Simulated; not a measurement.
**¹²⁷I nuclear quadrupole resonance in NbIO2**

Cell: a Materials Project structure (computed, not necessarily an observed phase), atoms as given.

```xyz
16
Lattice="21.4195 0.0000 0.0000 0.0000 3.8007 0.0000 0.0000 0.0000 3.9668" Properties=species:S:1:pos:R:3 pbc="T T T"
Nb   20.0134    0.9502    2.1692
Nb   12.1159    2.8505    0.1858
Nb    1.4061    2.8505    1.7976
Nb    9.3036    0.9502    3.7811
I    14.3938    0.9502    3.9558
I     7.0257    2.8505    0.0110
I     3.6841    0.9502    1.9944
I    17.7355    2.8505    1.9724
O     9.1719    0.9502    1.9704
O    12.2476    2.8505    1.9964
O    19.8816    0.9502    0.0130
O    10.0341    2.8505    0.0265
O    11.3854    0.9502    3.9404
O     0.6757    0.9502    2.0099
O     1.5379    2.8505    3.9539
O    20.7439    2.8505    1.9570
```

Atoms are numbered from 1 in the order listed; like atoms form one site, named after its first atom.

The numbers come from a DFT calculation (PBE, plane waves and PAW, scalar-relativistic, 420 eV cutoff, Γ-centred 1×6×5 k-points, Fermi–Dirac smearing 0.02 eV).

¹²⁷I: I = 5/2, Q = -688.2 mb (year-2017 value). Static lattice, zero field.

Problem. Predict the zero-field ¹²⁷I lines of each site.

Solution. For I = 5/2 and η = 0 the lines are 3|C_Q|/20 and twice that; η pulls their ratio below 2.

```
site       atoms  V_zz (10²¹ V/m²)  C_Q (MHz)     η  line frequencies (MHz)
   I  5, 6, 7, 8             -39.5        657  0.10             99.7, 196.6
```

At I V_zz stands upright on the plane of its two bonds (within 2°).

The largest force is 0.5 eV/Å, so the atoms aren't at the calculated equilibrium and relaxing them would move these values. Without spin–orbit coupling the gradients at and beside I can be off by some per cent, at some sites by more.

Cost: the run behind this (16 atoms in its input) took 49 s on one thread of Arm Neoverse V1. Command: `dft run input.yaml --threads 1 --pin off --max-ram 2560MiB --backend cpu --events-out ev --progress --plain --runs-dir out`. The host was shared, and the program was a development build.
